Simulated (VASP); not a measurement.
Input of a VASP 6.6.1 run:

POSCAR

```
AlGaN2
1.0
    3.1452826441      0.0000000000      0.0000000000
   -1.5726413220      2.7238946718      0.0000000000
    0.0000000000      0.0000000000      5.0968937300
Ga Al N
1 1 2
Direct
    0.6666666667      0.3333333333      0.4971742100
    0.0000000000      0.0000000000      0.9992637700
    0.0000000000      0.0000000000      0.6281583900
    0.6666666667      0.3333333333      0.1118036400
```

The input INCAR.step1:

```
SYSTEM = AlGaN2
PREC = Accurate ; ENCUT = 500
EDIFF = 1E-8 ; ISMEAR = 0
SIGMA = 0.01 ; LREAL = .False.
LASPH = .True. ; NELM = 80
ALGO = Fast ; LWAVE = .True.
LCHARG = .False. ; KPAR = 4
```

Contents of INCAR.step2:

```
SYSTEM = AlGaN2
PREC = Accurate ; ENCUT = 500
EDIFF = 1E-8 ; ISMEAR = 0
SIGMA = 0.01 ; LREAL = .False.
LASPH = .True. ; NELM = 1
ALGO = Exact ; LWAVE = .True.
LCHARG = .False. ; NBANDS = 293
LOPTICS = .True. ; ISTART = 1
KPAR = 4
```

INCAR.step3

```
SYSTEM = AlGaN2
PREC = Accurate ; ENCUT = 500
EDIFF = 1E-8 ; ISMEAR = 0
SIGMA = 0.01 ; LREAL = .False.
LASPH = .True. ; ALGO = EVGW0
LWAVE = .False. ; LCHARG = .False.
NELMGW = 1 ; NBANDS = 293
ENCUTGW = 200 ; NOMEGA = 50
PRECFOCK = Fast ; ISTART = 1
NBANDSGW = 21 ; KPAR = 4
```

The input KPOINTS:

```
Automatic mesh
0
Gamma
  6 6 4
  0 0 0
```

Potentials or basis: VASP PAW LDA potentials, release 64 (Ga_d_GW, Al_GW, N_GW).

Command:

```sh
$ cat potpaw_LDA.64/Ga_d_GW/POTCAR potpaw_LDA.64/Al_GW/POTCAR potpaw_LDA.64/N_GW/POTCAR > POTCAR
$ cp INCAR.step1 INCAR
$ mpirun -np 4 vasp_std > vasp.out
$ cp INCAR.step2 INCAR
$ mpirun -np 4 vasp_std > vasp.out
$ cp INCAR.step3 INCAR
$ mpirun -np 4 vasp_std > vasp.out
```

Q: Predict the quasiparticle gap.

A: 4.35 eV.

Q: Predict the least direct quasiparticle gap.

A: 4.35 eV.

Q: What does it give for the band gap on the k mesh, mean-field level?

A: 2.90 eV, direct.

Caveat: bands, screening cutoff and mesh are small and nothing is extrapolated, so the quasiparticle values aren't converged.

The VASP run behind this (4 atoms in its input) took 20 min of wall time on 4 MPI ranks of Intel Xeon Platinum 8488C (Sapphire Rapids). The host was shared, so the time is rough.
